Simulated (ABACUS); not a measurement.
# Nb (Im-3m) in ABACUS: a series of runs, part 2 of 2

ABACUS 3.10.1. Earlier steps stand in the parts before.

### Step 3. Equation of state, PBE, 17.32 Å³/atom (volume scaled by 0.94)

run_abacus.py

```python
"""ABACUS run from a structure file: ASE reads it, the script writes STRU, KPT and INPUT."""
import re
import subprocess
import spglib
from ase import Atoms
from ase.io import read
from ase.units import Bohr

atoms = read("Nb.cif")
cell, frac, numbers = spglib.standardize_cell((atoms.cell[:], atoms.get_scaled_positions(), atoms.numbers), to_primitive=True, symprec=1e-4)
atoms = Atoms(numbers=numbers, cell=cell, scaled_positions=frac, pbc=True)  # the primitive cell
atoms = atoms[(-atoms.numbers).argsort(kind="stable")]  # ABACUS lists atoms element by element
pseudo = {'Nb': 'Nb.upf'}
orbital = {}
magmoms = None
kmesh = [9, 9, 9]
params = {
    'suffix': 'Nb',
    'calculation': 'scf',
    'basis_type': 'pw',
    'pseudo_dir': './',
    'symmetry': 1,
    'dft_functional': 'pbe',
    'ecutwfc': 82,
    'pseudo_rcut': 10,
    'nspin': 1,
    'nbands': 11,
    'ks_solver': 'dav',
    'smearing_method': 'fd',
    'smearing_sigma': 0.00367493,
    'scf_thr': 1e-08,
    'scf_nmax': 100,
    'mixing_type': 'broyden',
    'mixing_beta': 0.7,
    'cal_force': 1,
    'cal_stress': 1,
    'kpar': 4,
}

symbols = atoms.get_chemical_symbols()
elements = list(dict.fromkeys(symbols))
lines = ["ATOMIC_SPECIES"] + [f"{e} {atoms.get_masses()[symbols.index(e)]:.4f} {pseudo[e]}" for e in elements]
if orbital:
    lines += ["", "NUMERICAL_ORBITAL"] + [orbital[e] for e in elements]
lines += ["", "LATTICE_CONSTANT", f"{1 / Bohr:.10f}", "", "LATTICE_VECTORS"]
lines += [" ".join(f"{x:.10f}" for x in v) for v in atoms.cell]
lines += ["", "ATOMIC_POSITIONS", "Direct"]
for e in elements:
    lines += ["", e, "0.0", str(symbols.count(e))]
    for i, p in enumerate(atoms.get_scaled_positions(wrap=False)):
        if symbols[i] == e:
            mag = "" if magmoms is None else " mag " + " ".join(str(x) for x in (magmoms[i] if isinstance(magmoms[i], list) else [magmoms[i]]))
            lines.append(" ".join(f"{x:.10f}" for x in p) + " 1 1 1" + mag)
open("STRU", "w").write("\n".join(lines) + "\n")
open("KPT", "w").write("K_POINTS\n0\nGamma\n%d %d %d 0 0 0\n" % tuple(kmesh))
open("INPUT", "w").write("INPUT_PARAMETERS\n" + "".join(f"{k:<20s}{v}\n" for k, v in params.items()))

done = subprocess.run(['mpirun', '-np', '4', 'abacus'])
if done.returncode:
    raise SystemExit(done.returncode)
log = open("OUT.Nb/running_scf.log").read()
print("final energy (eV):", re.findall(r"FINAL_ETOT_IS (\S+)", log))
```

Nb.cif

```cif
data_Nb
_cell_length_a 3.25996461
_cell_length_b 3.25996461
_cell_length_c 3.25996461
_cell_angle_alpha 90.00000000
_cell_angle_beta 90.00000000
_cell_angle_gamma 90.00000000
_space_group_name_H-M_alt 'Im-3m'
_space_group_name_Hall '-I 4 2 3'
_space_group_IT_number 229
loop_
_space_group_symop_operation_xyz
'x,y,z'
'-x,-y,-z'
'-y,x,z'
'y,-x,-z'
'-x,-y,z'
'x,y,-z'
'y,-x,z'
'-y,x,-z'
'x,-y,-z'
'-x,y,z'
'-y,-x,-z'
'y,x,z'
'-x,y,-z'
'x,-y,z'
'y,x,-z'
'-y,-x,z'
'z,x,y'
'-z,-x,-y'
'z,-y,x'
'-z,y,-x'
'z,-x,-y'
'-z,x,y'
'z,y,-x'
'-z,-y,x'
'-z,x,-y'
'z,-x,y'
'-z,-y,-x'
'z,y,x'
'-z,-x,y'
'z,x,-y'
'-z,y,x'
'z,-y,-x'
'y,z,x'
'-y,-z,-x'
'x,z,-y'
'-x,-z,y'
'-y,z,-x'
'y,-z,x'
'-x,z,y'
'x,-z,-y'
'-y,-z,x'
'y,z,-x'
'-x,-z,-y'
'x,z,y'
'y,-z,-x'
'-y,z,x'
'x,-z,y'
'-x,z,-y'
'x+1/2,y+1/2,z+1/2'
'-x+1/2,-y+1/2,-z+1/2'
'-y+1/2,x+1/2,z+1/2'
'y+1/2,-x+1/2,-z+1/2'
'-x+1/2,-y+1/2,z+1/2'
'x+1/2,y+1/2,-z+1/2'
'y+1/2,-x+1/2,z+1/2'
'-y+1/2,x+1/2,-z+1/2'
'x+1/2,-y+1/2,-z+1/2'
'-x+1/2,y+1/2,z+1/2'
'-y+1/2,-x+1/2,-z+1/2'
'y+1/2,x+1/2,z+1/2'
'-x+1/2,y+1/2,-z+1/2'
'x+1/2,-y+1/2,z+1/2'
'y+1/2,x+1/2,-z+1/2'
'-y+1/2,-x+1/2,z+1/2'
'z+1/2,x+1/2,y+1/2'
'-z+1/2,-x+1/2,-y+1/2'
'z+1/2,-y+1/2,x+1/2'
'-z+1/2,y+1/2,-x+1/2'
'z+1/2,-x+1/2,-y+1/2'
'-z+1/2,x+1/2,y+1/2'
'z+1/2,y+1/2,-x+1/2'
'-z+1/2,-y+1/2,x+1/2'
'-z+1/2,x+1/2,-y+1/2'
'z+1/2,-x+1/2,y+1/2'
'-z+1/2,-y+1/2,-x+1/2'
'z+1/2,y+1/2,x+1/2'
'-z+1/2,-x+1/2,y+1/2'
'z+1/2,x+1/2,-y+1/2'
'-z+1/2,y+1/2,x+1/2'
'z+1/2,-y+1/2,-x+1/2'
'y+1/2,z+1/2,x+1/2'
'-y+1/2,-z+1/2,-x+1/2'
'x+1/2,z+1/2,-y+1/2'
'-x+1/2,-z+1/2,y+1/2'
'-y+1/2,z+1/2,-x+1/2'
'y+1/2,-z+1/2,x+1/2'
'-x+1/2,z+1/2,y+1/2'
'x+1/2,-z+1/2,-y+1/2'
'-y+1/2,-z+1/2,x+1/2'
'y+1/2,z+1/2,-x+1/2'
'-x+1/2,-z+1/2,-y+1/2'
'x+1/2,z+1/2,y+1/2'
'y+1/2,-z+1/2,-x+1/2'
'-y+1/2,z+1/2,x+1/2'
'x+1/2,-z+1/2,y+1/2'
'-x+1/2,z+1/2,-y+1/2'
loop_
_atom_site_label
_atom_site_type_symbol
_atom_site_symmetry_multiplicity
_atom_site_Wyckoff_symbol
_atom_site_fract_x
_atom_site_fract_y
_atom_site_fract_z
_atom_site_occupancy
Nb1 Nb 2 a 0.0000000000 0.0000000000 0.0000000000 1
```

Potentials or basis: PseudoDojo NC SR 0.4.1 PBE standard, plane waves.

Launch:

```
$ OMP_NUM_THREADS=1 python run_abacus.py > log
```

The run converged. Its results:

```
Free energy            : -1694.8762 eV
Pressure               : 8.4 GPa
Band gap on the k mesh : none (metal or under the smearing width)
```

### Step 4. Equation of state, PBE, 18.06 Å³/atom (volume scaled by 0.98)

run_abacus.py is that of step 3.

Changes to Nb.cif since step 3:

```diff
@@ -1,5 +1,5 @@
 data_Nb
-_cell_length_a 3.25996461
-_cell_length_b 3.25996461
-_cell_length_c 3.25996461
+_cell_length_a 3.30556443
+_cell_length_b 3.30556443
+_cell_length_c 3.30556443
 _cell_angle_alpha 90.00000000
```

Launch:

```
$ OMP_NUM_THREADS=1 python run_abacus.py > log
```

The run converged. Its results:

| Item | Value |
| --- | --- |
| Free energy | -1694.8967 eV |
| Pressure | 0.7 GPa |
| Band gap on the k mesh | none (metal or under the smearing width) |

### Step 5. Equation of state, PBE, 18.80 Å³/atom (volume scaled by 1.02)

run_abacus.py is that of step 4.

Changes to Nb.cif since step 4:

```diff
@@ -1,5 +1,5 @@
 data_Nb
-_cell_length_a 3.30556443
-_cell_length_b 3.30556443
-_cell_length_c 3.30556443
+_cell_length_a 3.34993972
+_cell_length_b 3.34993972
+_cell_length_c 3.34993972
 _cell_angle_alpha 90.00000000
```

Launch:

```
$ OMP_NUM_THREADS=1 python run_abacus.py > log
```

It converged, with:

```yaml
Free_energy: -1694.8847 eV
Pressure: -5.8 GPa
Band_gap_on_the_k_mesh: none (metal or under the smearing width)
```

### Step 6. Equation of state, PBE, 19.53 Å³/atom (volume scaled by 1.06)

run_abacus.py is that of step 5.

Changes to Nb.cif since step 5:

```diff
@@ -1,5 +1,5 @@
 data_Nb
-_cell_length_a 3.34993972
-_cell_length_b 3.34993972
-_cell_length_c 3.34993972
+_cell_length_a 3.39316951
+_cell_length_b 3.39316951
+_cell_length_c 3.39316951
 _cell_angle_alpha 90.00000000
```

Potentials or basis: PseudoDojo NC SR 0.4.1 PBE standard, plane waves.

Launch:

```
$ OMP_NUM_THREADS=1 python run_abacus.py > log
```

It converged, with:

| Quantity | Value |
| --- | --- |
| Free energy | -1694.8456 eV |
| Pressure | -11.1 GPa |
| Band gap on the k mesh | none (metal or under the smearing width) |

### Step 7. Equation of state, PBE

Potentials or basis: PseudoDojo NC SR 0.4.1 PBE standard, plane waves.

This step only gathers the single runs of the series.

What came out:

```
Equilibrium volume                      : 18.13 Å³/atom
Bulk modulus                            : 170 GPa
Pressure derivative of the bulk modulus : 3.6 (rough: it moves with the points fitted)
```

Energy against volume, from the lowest point:
| volume (Å³/atom) | energy (meV/atom) |
| --- | --- |
| 17.322 | 20.53 |
| 18.060 | 0.00 |
| 18.797 | 12.04 |
| 19.534 | 51.10 |

### Step 8. Band structure, HLE16

INPUT

```
INPUT_PARAMETERS
suffix              Nb
calculation         nscf
basis_type          pw
pseudo_dir          ./
symmetry            -1
dft_functional      GGA_XC_HLE16
ecutwfc             82.0
pseudo_rcut         10
nspin               1
nbands              17
ks_solver           dav
smearing_method     fd
smearing_sigma      0.00367493
scf_thr             1e-08
scf_nmax            100
mixing_type         broyden
mixing_beta         0.7
init_chg            file
pw_diag_thr         1e-07
out_band            1
kpar                4
```

STRU

```
ATOMIC_SPECIES
Nb 92.9064 Nb.upf

LATTICE_CONSTANT
1.8897261246

LATTICE_VECTORS
-1.6639500000 1.6639500000 1.6639500000
1.6639500000 -1.6639500000 1.6639500000
1.6639500000 1.6639500000 -1.6639500000

ATOMIC_POSITIONS
Direct

Nb
0.0
1
0.0000000000 0.0000000000 0.0000000000 1 1 1
```

KPT

```
K_POINTS
8
Line
0.00000000 0.00000000 0.00000000 10 // G
0.50000000 -0.50000000 0.50000000 10 // H
0.00000000 0.00000000 0.50000000 10 // N
0.00000000 0.00000000 0.00000000 10 // G
0.25000000 0.25000000 0.25000000 10 // P
0.50000000 -0.50000000 0.50000000 1 // H
0.25000000 0.25000000 0.25000000 10 // P
0.00000000 0.00000000 0.50000000 1 // N
```

Launch:

```
$ OMP_NUM_THREADS=1 mpirun -np 4 abacus > log
```

Levels at the corners of the path, in eV from the Fermi level:
```csv
point,band 4,band 5,band 6,band 7,band 8,band 9
Γ,-31.15,-5.45,0.28,0.28,0.28,2.89
H,-31.89,-3.42,-3.42,4.86,4.86,4.86
N,-31.16,-3.38,-1.53,2.31,2.92,3.50
Γ,-31.15,-5.45,0.28,0.28,0.28,2.89
P,-31.69,-1.05,-1.05,-1.05,3.60,3.60
H,-31.89,-3.42,-3.42,4.86,4.86,4.86
P,-31.69,-1.05,-1.05,-1.05,3.60,3.60
N,-31.16,-3.38,-1.53,2.31,2.92,3.50
```

Caveat: the potentials were made for a functional far from this one; the density is read from an earlier self-consistent run, whose mesh may be coarse; the potentials were made for another functional, which shifts forces and pressure.

### Step 9. Comparison with measurements

Step 7. A measured bulk modulus of Nb is 169 GPa (quoted in “Pressure effects on the electronic structure and superconductivity of (TaNb)0.67(HfZrTi)0.33 high entropy alloy”, 2019, arxiv:1910.08312); the calculated 170 GPa misses it by +0.8 %. The fit is for a static lattice scaled at fixed shape and fixed fractional positions.
